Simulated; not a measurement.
# Point defect: O on a N site in AlGaN$_{2}$

All numbers below come from an electronic-structure code, DFT PBE, scalar-relativistic, plane waves, PAW. Settings: 420 eV cutoff, 2×2×2 k-mesh, shifted by half a step, Gaussian smearing of 0.01 eV, collinear spin in charge 0 alone.

Host crystal, relaxed:

```xyz
4
Lattice="3.1683 0.0000 0.0000 0.0000 3.1683 0.0000 0.0000 0.0000 4.4631" Properties=species:S:1:pos:R:3 pbc="T T T"
Al    1.5841    1.5841    2.2316
Ga    0.0000    0.0000    0.0000
N     1.5841    0.0000    3.2950
N     0.0000    1.5841    1.1681
```

Supercell of 32 atoms, rows in host cell vectors: -2 0 -1; 2 0 -1; 0 -2 1. Atoms relax at the host's cell, keeping the symmetry that the supercell leaves at the site. The cell is small, so energies carry finite-size errors of tenths of an eV. The host's Kohn–Sham gap is 2.65 eV. Atoms are taken from and returned to the elements' standard states. Charged cells are corrected for image charges with the computed static dielectric tensor (mean 9.6) and aligned with the host's potential at far atoms (alignment terms reach 0.08 eV; the program doubts the alignment in some charges, where it is up to 0.08 eV). No band-filling term is added, and the Fermi level counts from the host's valence band top.

Defect: O on a N site at (0.500, 0.000, 0.738) of the host cell.

**Question.** What is the formation energy of the neutral defect?

**Answer.** -0.53 eV.

**Question.** Does the neutral defect carry a moment, and how do its surroundings relax?

**Answer.** It changes the cell's moment by 0.50 μB (a fraction, from partly filled bands). The nearest neighbours before are 2 Al at 1.91 Å, 2 Ga at 1.97 Å; after relaxation the atoms near the site are 2 Al at 1.89 Å, 2 Ga at 2.11 Å; the largest move is 0.11 Å.

**Question.** Charges +1, 0, -1 were computed. Which is stable where in the gap?

**Answer.** Among the charges computed the stable one is +1 at the valence band top and stays so across the gap. In charge 0 the extra carrier would gain by moving to a band edge of the host, so it isn't bound in the gap. Levels between neighbouring charges: (+1/0) 3.30 eV, (0/-1) 3.08 eV.

Time and hardware: 8 of the runs behind this took 1.9 s to 2.5 min of wall time each (median 33 s), on 1 to 4 threads of Arm Neoverse N1 (where recorded). Of these: PBE single point, 12 s on 4 threads; PBE relaxation (3 runs), 67 s to 2.5 min each on 4 threads. Launch command of the longest: `dft run input.yaml --threads 4 --pin off --max-ram 6144MiB --backend cpu --events-out ev --progress --plain --runs-dir out`. Each time covers all that its run computed. Some machines were shared with other jobs. The program was a development build.
